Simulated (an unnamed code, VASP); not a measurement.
# Cross-check of Ti32O65 (start site: O_i (4-fold void)) between VASP and the unnamed code

Aim: how closely do two programs agree when they are given the same cell, functional and k mesh? The structure shown is the end of the unnamed-code relaxation below.

Method: plane waves, with VASP 6.6.1 beside it; r2SCAN, in the unnamed code.

**1. The starting structure**

The cell holds 97 atoms: 32 Ti and 65 O. Cell: a = 10.684 Å, b = 10.684 Å, c = 9.593 Å, α = 90.0°, β = 90.0°, γ = 90.0°. It derives from TiO2 (TiO2 (I4_1/amd)). Nearest the centre at fractional (0.625, 0.375, 0.250): O97 at 1.58 Å, O85 at 1.86 Å, O78 at 1.99 Å, O72 at 2.33 Å, O95 at 2.37 Å, Ti24 at 2.48 Å, Ti8 at 2.66 Å, Ti21 at 2.67 Å. The cell carries charge −2.

**2. The unnamed code: relaxation, r2SCAN**

The unnamed code runs on its PAW soft_1 files.

This run makes the geometry at which the two programs are then compared.

Contents of input.yaml:

```yaml
crystal:
  lattice:
    - [3.77722781, 3.77722781, 0.0]
    - [-3.77722781, 3.77722781, 0.0]
    - [0.0, 0.0, 9.59309384]
  atoms:
    - { symbol: Ti, position: [0.0, 0.0, 0.0] }
    - { symbol: Ti, position: [0.0, 0.5, 0.5] }
    - { symbol: Ti, position: [0.5, 0.0, 0.5] }
    - { symbol: Ti, position: [0.5, 0.5, 0.0] }
    - { symbol: Ti, position: [0.25, 0.25, 0.25] }
    - { symbol: Ti, position: [0.25, 0.75, 0.75] }
    - { symbol: Ti, position: [0.75, 0.25, 0.75] }
    - { symbol: Ti, position: [0.75, 0.75, 0.25] }
    - { symbol: O, position: [0.25, 0.25, 0.45716038] }
    - { symbol: O, position: [0.25, 0.75, 0.95716038] }
    - { symbol: O, position: [0.75, 0.25, 0.95716038] }
    - { symbol: O, position: [0.75, 0.75, 0.45716038] }
    - { symbol: O, position: [0.0, 0.0, 0.20716038] }
    - { symbol: O, position: [0.0, 0.5, 0.70716038] }
    - { symbol: O, position: [0.5, 0.0, 0.70716038] }
    - { symbol: O, position: [0.5, 0.5, 0.20716038] }
    - { symbol: O, position: [0.25, 0.25, 0.04283962] }
    - { symbol: O, position: [0.25, 0.75, 0.54283962] }
    - { symbol: O, position: [0.75, 0.25, 0.54283962] }
    - { symbol: O, position: [0.75, 0.75, 0.04283962] }
    - { symbol: O, position: [0.0, 0.0, 0.79283962] }
    - { symbol: O, position: [0.0, 0.5, 0.29283962] }
    - { symbol: O, position: [0.5, 0.0, 0.29283962] }
    - { symbol: O, position: [0.5, 0.5, 0.79283962] }
  supercell: [2, 2, 1]
  defects: [{ interstitial: { symbol: O, position: [0.625, 0.375, 0.25] } }]
total_charge: -2
basis:
  ecutwfc: 500
  xc_grid: 2
hamiltonian:
  xc: r2scan
  pseudopotentials: { kind: paw, paw: { folder: soft_1 } }
kpoints:
  mp_grid: { grid: [1, 1, 1], shift: [0.25, 0.25, 0.25] }
scf:
  occupations: { method: fixed }
  max_iter: 100
output:
  forces: true
  charged_corrections: { epsilon: [6.86, 6.86, 6.3], static_epsilon: [65.68, 65.68, 30.22] }
relax:
  f_tol: 0.02
  max_steps: 80
  random_displacement: { amplitude: 0.05, seed: 9375 }
checkpoint:
  write: "../qm2.relax.run"
  compress: false
  write_wavefunctions: true
  write_every: 100000
```

On the command line:

```bash
$ dft run input.yaml --threads 32 --pin off --max-ram 56524MiB --backend cuda --events-out ev --progress --plain --runs-dir out --max-vram 78GiB
```

Numbers of over 12 decimals in the logs are rounded to 6 here.

What it wrote:

```text
Engine: dft, aarch64-unknown-linux-gnu
Pseudopotentials: kind: paw
Pseudopotential: Ti, paw, valence charge 12, recommended cutoff 500 eV (meta_gga), soft_1/Ti.paw
Pseudopotential: O, paw, valence charge 6, recommended cutoff 500 eV (meta_gga), soft_1/O.paw
Functional definition: r2SCAN
  parameter k0 = 0.174
  parameter k1 = 0.065
  parameter a1 = 4.9479
  exchange = r2scan_x(k0 = k0, k1 = k1, a1 = a1)
  correlation = r2scan_c
[...]
Crystal: 97 atoms, lattice volume = 1094.952 Å³
Basis set: ecut = 500 eV, 27819 PW (Γ), exchange–correlation on 160×160×144 points (8 copies of the dense FFT grid, shifted against one another)
Bands: 485, of which v1, the nominal top of the filled ones, is band 388 counted from 1 (387 counted from 0)
Symmetry: 1 space group operations
k-points: 1
Non-local potential: Ti, projectors of the file, l = 0: 3, l = 1: 2, l = 2: 3, l = 3: 1
Non-local potential: O, projectors of the file, l = 0: 2, l = 1: 2, l = 2: 1
PAW form: soft (Blöchl's): semilocal exchange-correlation on the pseudo side does not see the compensation charge
PAW frozen core: Ti, regenerated for the run's functional (the file was generated under x = pbe(κ = 0.804, μ = 0.219515), c = pbe(β = 0.066725))
PAW frozen core: O, regenerated for the run's functional (the file was generated under x = pbe(κ = 0.804, μ = 0.219515), c = pbe(β = 0.066725))
PAW one-centre angular grid: Ti, 590 points (default); XC on 160 Gauss nodes
PAW one-centre angular grid: O, 302 points (default); XC on 160 Gauss nodes
Initial density: superposition of atomic densities (chi_scale 0.1, normalization cell, long waves kept (reshape's long-wave potential 0.26 eV rms))
Initial wavefunctions: pseudopotential atomic-orbital guess
[...]
Functional: x = r2scan, c = r2scan; τ floored in thin density (d = 2e-4 eV/Å³)
SCF iter   1: F=—  HF=-117229.709317 eV  |F-HF|=—  |Δ(HF+E_count)|=         —  Δρ=1.02e-1  dr2=2.10e2  dr2_τ=1.39e1  ethr=3.10e-3  ⟨swp⟩=4.0  Hψ=1335  notcnv=0  defer=88
preconditioner: auto → Resta (q_TF=auto, 2.576 Å⁻¹)  ε∞=6.4  [insulator: Δε(μ)=0.074 eV  Ē_g=10.972 eV  n_scr=314 (ndim 8)  ℏωp=25.6 eV  f_vac=0.000  ε∞_Penn≈6.4]
SCF iter   2: F=—  HF=-117238.611520 eV  |F-HF|=—  |Δ(HF+E_count)|=    8.90e0  Δρ=9.11e-2  dr2=1.02e2  dr2_τ=1.20e1  ethr=3.10e-3  ⟨swp⟩=4.0  Hψ=1053  notcnv=0  defer=92
[...]
SCF iter  22: F=-117220.614299 eV  HF=-117220.614303 eV  |F-HF|=3.96e-6  |Δ(HF+E_count)|=   2.01e-7  Δρ=1.67e-5  dr2=5.30e-6  dr2_τ=1.07e-7  ethr=1.29e-9  ⟨swp⟩=3.0  Hψ=1279  notcnv=0
SCF 1 converged in 22 iterations: F = -117220.614299 eV  dr2 = 5.30e-6
  greatest PAW one-centre occupation: 1.000 electrons in one spin orbital (limit 2), on the Ti atom at site 26 (counted from 0), in its partial waves of l = 1
relax step   1: F+E_penalty+E_count = -117220.61429860 eV  Δ(F+E_penalty+E_count) = +0.000e0 eV  max|allowed force component| = 3.663e0 eV/Å  Δτ_max = 0.0000 Å  (22 SCF iters, dr2 threshold 1.00e-5 eV, accepted)
[...]
relax step   2: F+E_penalty+E_count = -117223.60179089 eV  Δ(F+E_penalty+E_count) = -2.987e0 eV  max|allowed force component| = 2.608e0 eV/Å  Δτ_max = 0.1988 Å  (12 SCF iters, dr2 threshold 1.00e-4 eV, accepted)
[...]
relax step   3: F+E_penalty+E_count = -117225.00012930 eV  Δ(F+E_penalty+E_count) = -1.398e0 eV  max|allowed force component| = 1.864e0 eV/Å  Δτ_max = 0.1952 Å  (9 SCF iters, dr2 threshold 1.00e-4 eV, accepted)
[...]
relax step   4: F+E_penalty+E_count = -117225.82089723 eV  Δ(F+E_penalty+E_count) = -8.208e-1 eV  max|allowed force component| = 1.527e0 eV/Å  Δτ_max = 0.1922 Å  (11 SCF iters, dr2 threshold 1.00e-4 eV, accepted)
[...]
SCF 5 converged in 11 iterations: F = -117226.548546 eV  dr2 = 3.58e-5
[...]
SCF 6 converged in 8 iterations: F = -117227.617766 eV  dr2 = 2.15e-5
[...]
SCF 7 converged in 7 iterations: F = -117228.418028 eV  dr2 = 4.51e-5
[...]
SCF 8 converged in 7 iterations: F = -117228.954117 eV  dr2 = 4.21e-5
[...]
SCF 9 converged in 7 iterations: F = -117229.068430 eV  dr2 = 2.99e-5
[...]
SCF 10 converged in 9 iterations: F = -117229.034097 eV  dr2 = 1.79e-6
[...]
SCF 11 converged in 10 iterations: F = -117229.101545 eV  dr2 = 4.11e-8
[...]
SCF 12 converged in 7 iterations: F = -117229.105190 eV  dr2 = 3.15e-7
[...]
SCF 13 converged in 3 iterations: F = -117229.105190 eV  dr2 = 6.06e-8
[...]
SCF 14 converged in 2 iterations: F = -117229.105190 eV  dr2 = 1.92e-8
[...]
- { symbol: O, position: [0.120536, 0.626701, 0.041791] }
    - { symbol: O, position: [0.125497, 0.872237, 0.540200] }
    - { symbol: O, position: [0.373785, 0.625007, 0.542915] }
    - { symbol: O, position: [0.373780, 0.874046, 0.042393] }
    - { symbol: O, position: [-0.00179997, 0.499039, 0.791441] }
    - { symbol: O, position: [-0.00654757, 0.746173, 0.290538] }
    - { symbol: O, position: [0.253714, 0.504534, 0.291399] }
    - { symbol: O, position: [0.250335, 0.751326, 0.792672] }
    - { symbol: Ti, position: [0.498842, -0.000831598, -0.00276961] }
    - { symbol: Ti, position: [0.498074, 0.249288, 0.500004] }
    - { symbol: Ti, position: [0.749820, 0.00248268, 0.498550] }
    - { symbol: Ti, position: [0.749424, 0.247757, -0.00630791] }
    - { symbol: Ti, position: [0.623316, 0.124855, 0.247320] }
    - { symbol: Ti, position: [0.621296, 0.375662, 0.753209] }
    - { symbol: Ti, position: [0.875550, 0.126323, 0.744586] }
    - { symbol: Ti, position: [0.857102, 0.366132, 0.259936] }
    - { symbol: O, position: [0.618746, 0.122129, 0.458192] }
    - { symbol: O, position: [0.622425, 0.374471, 0.960111] }
    - { symbol: O, position: [0.876334, 0.124663, 0.949193] }
    - { symbol: O, position: [0.909683, 0.400747, 0.466101] }
    - { symbol: O, position: [0.502958, -0.00317786, 0.204209] }
    - { symbol: O, position: [0.500480, 0.242622, 0.710905] }
    - { symbol: O, position: [0.749727, -0.000594142, 0.704181] }
    - { symbol: O, position: [0.766542, 0.219249, 0.185702] }
    - { symbol: O, position: [0.616159, 0.127371, 0.036122] }
    - { symbol: O, position: [0.593490, 0.392099, 0.560996] }
    - { symbol: O, position: [0.870401, 0.132939, 0.539146] }
    - { symbol: O, position: [0.864737, 0.379004, 0.046124] }
    - { symbol: O, position: [0.495926, -0.00329656, 0.789891] }
    - { symbol: O, position: [0.495746, 0.245132, 0.288919] }
    - { symbol: O, position: [0.747341, -0.000780125, 0.295258] }
    - { symbol: O, position: [0.747761, 0.248350, 0.786951] }
    - { symbol: Ti, position: [0.500335, 0.502040, 0.00256642] }
    - { symbol: Ti, position: [0.500741, 0.748061, 0.494842] }
    - { symbol: Ti, position: [0.739999, 0.483005, 0.486729] }
    - { symbol: Ti, position: [0.751687, 0.751896, -0.00490208] }
    - { symbol: Ti, position: [0.633731, 0.627705, 0.247035] }
    - { symbol: Ti, position: [0.623379, 0.874236, 0.746107] }
    - { symbol: Ti, position: [0.870985, 0.619808, 0.742560] }
    - { symbol: Ti, position: [0.874463, 0.877286, 0.249039] }
[...]
- { symbol: O, position: [0.626300, 0.871902, 0.539435] }
    - { symbol: O, position: [0.866143, 0.631991, 0.541938] }
    - { symbol: O, position: [0.877335, 0.875585, 0.038194] }
    - { symbol: O, position: [0.498208, 0.502465, 0.797837] }
    - { symbol: O, position: [0.497169, 0.749966, 0.291836] }
    - { symbol: O, position: [0.774618, 0.536168, 0.281419] }
    - { symbol: O, position: [0.748093, 0.747802, 0.788941] }
    - { symbol: O, position: [0.718059, 0.344126, 0.373022] }
```

The job ended after 15 s (1 × NVIDIA GB200 (shared by up to 2 runs) with 32 threads of Arm Neoverse V2, shared host; peak memory 2 GiB).

Reading the cycles: dr2 is the Hartree energy of the density residual (eV), the measure of convergence; HF is the Harris–Foulkes estimate of the energy, which meets the free energy F at convergence.

**3. VASP: single point, r2SCAN**

The same cell, functional and mesh now go to VASP, with its own data sets.

Lines of VASP's logs that name or quote its potential files are left out.

Contents of INCAR:

```
SYSTEM = Ti32O65
PREC = Accurate
ENCUT = 580
EDIFF = 1E-06
NELM = 120
ISMEAR = 0
SIGMA = 0.01
LREAL = Auto
ALGO = Normal
METAGGA = R2SCAN
LASPH = .TRUE.
NELECT = 776
NBANDS = 455
LORBIT = 11
LWAVE = .FALSE.
LCHARG = .FALSE.
ISIF = 2
ISYM = 0
GGA_COMPAT = .FALSE.
EFERMI = MIDGAP
LMIXTAU = .TRUE.
```

Contents of POSCAR:

```
Ti32O65
1.0
    7.5544556200      7.5544556200      0.0000000000
   -7.5544556200      7.5544556200      0.0000000000
    0.0000000000      0.0000000000      9.5930938400
Ti O
32 65
Direct
    0.0006510000      0.0004500000      0.9957900000
    0.0013300000      0.2598700000      0.5003300000
[... 5 atom lines left out ...]
    0.3763600000      0.3763100000      0.2485900000
    0.9937100000      0.4976800000      0.0046100000
[... 8 atom lines left out ...]
    0.4980700000      0.2492900000      0.5000000000
[... 1 atom line left out ...]
    0.7494200000      0.2477600000      0.9936900000
    0.6233200000      0.1248600000      0.2473200000
    0.6213000000      0.3756600000      0.7532100000
[... 1 atom line left out ...]
    0.8571000000      0.3661300000      0.2599400000
    0.5003300000      0.5020400000      0.0025700000
    0.5007400000      0.7480600000      0.4948400000
    0.7400000000      0.4830100000      0.4867300000
[... 1 atom line left out ...]
    0.6337300000      0.6277100000      0.2470300000
[... 5 atom lines left out ...]
    0.3704300000      0.1224800000      0.9571600000
    0.3727800000      0.3736900000      0.4518700000
[... 3 atom lines left out ...]
    0.2457000000      0.2528100000      0.2076700000
[... 2 atom lines left out ...]
    0.3703100000      0.1289200000      0.5428500000
    0.3732600000      0.3762000000      0.0428800000
[... 1 atom line left out ...]
    0.9938500000      0.2472700000      0.2951100000
[... 4 atom lines left out ...]
    0.3723400000      0.6259200000      0.9599100000
[... 1 atom line left out ...]
    0.0057000000      0.4926700000      0.2052300000
[... 5 atom lines left out ...]
    0.3737800000      0.6250100000      0.5429100000
[... 3 atom lines left out ...]
    0.2537100000      0.5045300000      0.2914000000
[... 1 atom line left out ...]
    0.6187500000      0.1221300000      0.4581900000
    0.6224300000      0.3744700000      0.9601100000
    0.8763300000      0.1246600000      0.9491900000
    0.9096800000      0.4007500000      0.4661000000
    0.5029600000      0.9968200000      0.2042100000
[... 2 atom lines left out ...]
    0.7665400000      0.2192500000      0.1857000000
    0.6161600000      0.1273700000      0.0361200000
    0.5934900000      0.3921000000      0.5610000000
    0.8704000000      0.1329400000      0.5391500000
    0.8647400000      0.3790000000      0.0461200000
[... 1 atom line left out ...]
    0.4957500000      0.2451300000      0.2889200000
    0.7473400000      0.9992200000      0.2952600000
    0.7477600000      0.2483500000      0.7869500000
    0.6207600000      0.6198900000      0.4522000000
[... 1 atom line left out ...]
    0.8728800000      0.6247900000      0.9558100000
[... 1 atom line left out ...]
    0.5068200000      0.4967800000      0.2080300000
[... 1 atom line left out ...]
    0.7525300000      0.4908900000      0.7010400000
    0.7411000000      0.7663400000      0.1996200000
    0.6250200000      0.6273000000      0.0395000000
[... 1 atom line left out ...]
    0.8661400000      0.6319900000      0.5419400000
[... 1 atom line left out ...]
    0.4982100000      0.5024700000      0.7978400000
    0.4971700000      0.7499700000      0.2918400000
    0.7746200000      0.5361700000      0.2814200000
[... 1 atom line left out ...]
    0.7180600000      0.3441300000      0.3730200000
```

Contents of KPOINTS:

```
Points of the shifted mesh
1
Reciprocal
 0.2500000000  0.2500000000  0.2500000000 1
```

Potentials, in the order of the species: Ti_sv and O (PBE family, release 64).

On the command line:

```bash
$ export OMP_NUM_THREADS=3
$ mpirun -np 1 vasp_std
```

What it wrote:

```text
[banner, memory and clock lines left out]
running    1 mpi-ranks, on    1 nodes
[...]
Offloading initialized ...    1 GPUs detected
[...]
|                                                                             |
|               ----> ADVICE to this user running VASP <----                  |
|                                                                             |
|     You enforced a specific xc type in the INCAR file but a different       |
|     [... a line on the potential file left out ...]
|     I HOPE YOU KNOW WHAT YOU ARE DOING!                                     |
|                                                                             |

 LDA part: xc-table for (None), standard interpolation
 POSCAR, INCAR and KPOINTS ok, starting setup
[...]
entering main loop
       N       E                     dE             d eps       ncg     rms          rms(c)
DAV:   1     0.142548522999E+05    0.14255E+05   -0.40433E+05   910   0.221E+03
DAV:   2     0.197298805561E+04   -0.12282E+05   -0.11823E+05   910   0.697E+02
DAV:   3    -0.124912192844E+04   -0.32221E+04   -0.31156E+04  1094   0.304E+02
DAV:   4    -0.159781726757E+04   -0.34870E+03   -0.34754E+03  1276   0.107E+02
DAV:   5    -0.162943652929E+04   -0.31619E+02   -0.31601E+02  1460   0.261E+01BRMIX: very serious problems
 the old and the new charge density differ
 old charge density:   774.00000 new  776.00000
    0.131E+02
DAV:   6    -0.109408772836E+04    0.53535E+03   -0.13020E+03  1253   0.112E+02    0.385E+01
DAV:   7    -0.110915714765E+04   -0.15069E+02   -0.10525E+02  1084   0.196E+01    0.222E+01
DAV:   8    -0.111189365117E+04   -0.27365E+01   -0.13870E+01  1364   0.748E+00    0.586E+00
DAV:   9    -0.111211603459E+04   -0.22238E+00   -0.64942E+00  1332   0.553E+00    0.476E+00
[...]
DAV:  17    -0.111208554876E+04   -0.17935E-05   -0.19016E-05  1236   0.128E-02    0.113E-02
DAV:  18    -0.111208555395E+04   -0.51950E-05   -0.11620E-05  1100   0.802E-03    0.827E-03
DAV:  19    -0.111208555397E+04   -0.10332E-07   -0.72741E-06  1028   0.618E-03
   1 F= -.11120856E+04 E0= -.11120856E+04  d E =0.000000E+00
```

OUTCAR, selected parts (step 3):

```text
  Total       30.4315732     30.2828993     32.1366956      0.0162069     -0.0309155      1.7132966
  in kB       44.5286932     44.3111476     47.0236964      0.0237146     -0.0452369      2.5069639
  external PRESSURE =      45.2878457 kB  Pullay stress =       0.0000000 kB

  FREE ENERGIE OF THE ION-ELECTRON SYSTEM (eV)
  ---------------------------------------------------
  free  energy   TOTEN  =     -1112.0855539651 eV

  energy  without entropy=    -1112.0855539651  energy(sigma->0) =    -1112.08555397

[... 3 further parts left out ...]
[key lines of the parts left out:]
E-fermi :   4.8865
```

This run has no spin polarisation, so a moment on Ti, if there is one, isn't seen. The cell is charged against a uniform background. The PAW data sets were made with PBE, which is usual practice but a small mismatch for other functionals.

**4. Comparison**

Known differences besides the potentials themselves: VASP keeps PBE cores, the unnamed code makes them for the functional; fixed occupations in the unnamed code, narrow Gaussian smearing in VASP; the cutoff is 500 eV in the unnamed code and 580 eV in VASP (PREC = Accurate, projectors in real space); in our runs with r2SCAN, forces from VASP's data set Ti_sv part from the unnamed code's all-electron ones, so neither program is the reference here. Total energies have different zeros and are not compared.

Compared:

```tsv
quantity	unnamed code	VASP	difference
gap on the k mesh (eV)	2.267	2.279	-0.011
```

Forces on 7 of the 97 atoms, those with the largest forces and the largest differences (eV/Å; atoms numbered as in POSCAR):

```tsv
atom	unnamed code x, y, z	VASP x, y, z
Ti2	-0.005, -0.008, 0.005	0.100, -0.048, 0.007
Ti24	-0.005, -0.001, 0.013	0.038, 0.135, -0.079
Ti27	-0.006, -0.009, -0.002	-0.049, 0.124, 0.092
Ti29	-0.005, -0.005, -0.006	-0.108, -0.042, -0.017
O68	-0.006, 0.011, -0.007	-0.103, 0.056, 0.013
O95	0.008, 0.010, 0.000	0.107, 0.057, -0.022
O97	-0.003, 0.012, 0.003	-0.003, -0.213, 0.004
```

The forces differ by 31 meV/Å r.m.s., where the r.m.s. force is 0.004 eV/Å in the unnamed code and 0.031 eV/Å in VASP: the atoms lie near their places of rest in the unnamed code, so a percentage would say little (all taken over all components). A gap on the mesh is an upper bound, since the band edges may lie between its points. The cell carries a charge of -2 e against a uniform background, so its pressure also hangs on how the neutralising background is counted, and in a defect's cell a gap may be the spacing between its levels.

**5. Results**

```json
{"r.m.s. force difference (single point, r2SCAN)": "31 meV/Å"}
```

In words: The r.m.s. force difference is 31 meV/Å (single point, r2SCAN), beyond the 12 meV/Å picked in this series as the mark of a large difference. What causes the difference of the single point, r2SCAN pair stays open here. How closely two codes agree says nothing of how well the functional describes the real material.

[Lines on the potential files, build, host, timing and source positions are cut from VASP's logs without a mark.]

[Logs are printed without paths, hosts, clocks, repeated set-up lines and the standing remarks that a program may print on its own settings, such as how far it seeks lower states.]

[Hosts, paths, dates, database ids (printed as entryN), source tags and the programs' standing remarks are cut or masked in the printed files.]

[VASP runs that did not converge can be left out without a line of their own.]
